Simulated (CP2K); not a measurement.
Cu3Pt under changes of volume

One of the cells (12.766 Å³/atom); the others are scaled copies at fixed shape and fractional positions:

```
Pt Cu
1.0
     3.71000    0.00000    0.00000
     0.00000    3.71000    0.00000
     0.00000    0.00000    3.71000
Pt Cu
1 3
Direct
  0.00000 0.00000 0.00000
  0.50000 0.50000 0.00000
  0.50000 0.00000 0.50000
  0.00000 0.50000 0.50000
```

```yaml
Program: CP2K 2026.2
Functional: PBEsol
Potentials_or_basis: POTENTIAL_UZH Pt GTH-PBE-q18, Cu GTH-PBE-q11; TZVP-MOLOPT-PBE-GTH basis
Density_cutoff: 6123 eV
k_mesh: 7 × 7 × 7
Occupations: fermi-dirac, width 0.05 eV
Spin: no spin polarisation
```

```csv
volume (Å³/atom),energy over the lowest point (meV/atom),pressure (GPa)
12.000,?,?
12.256,2.24,3.6
12.511,0.00,-0.7
12.766,4.19,-4.5
13.022,14.04,-7.8
13.277,28.88,-10.8
13.532,47.85,-13.5
```

**Question.** What does the run at 12.000 Å³/atom give?

**Answer.** Energy over the lowest point 11.74 meV/atom; pressure 8.4 GPa.

Worked out: A Birch-Murnaghan fit of order 3 (a polynomial in V^(-2/3)) to the other rows has its minimum at 12.47 Å³/atom with B0 = V·E''(V) = 203 GPa and B' = 5.7. It gives 11.98 meV/atom at 12.000 Å³/atom, against the run's 11.74, and -dE/dV = 8.7 GPa, against 8.4.

Energies are extrapolated to zero smearing.

Caveats: the potentials were made for another functional, which shifts forces and pressure; the basis of atomic orbitals isn't converged, which shifts pressures, moduli and gaps.

Run times: 7 timed runs behind this (PBEsol single point; inputs of 4 atoms) took 67 s to 1.7 min of wall time each (median 70 s), on 2 MPI ranks of Intel Xeon Platinum 8488C (Sapphire Rapids). Launch command: `OMP_NUM_THREADS=1 mpirun -n 2 cp2k.psmp -i cu3pt_eos.inp -o cu3pt_eos.out`. The hosts were shared, so the times are rough.
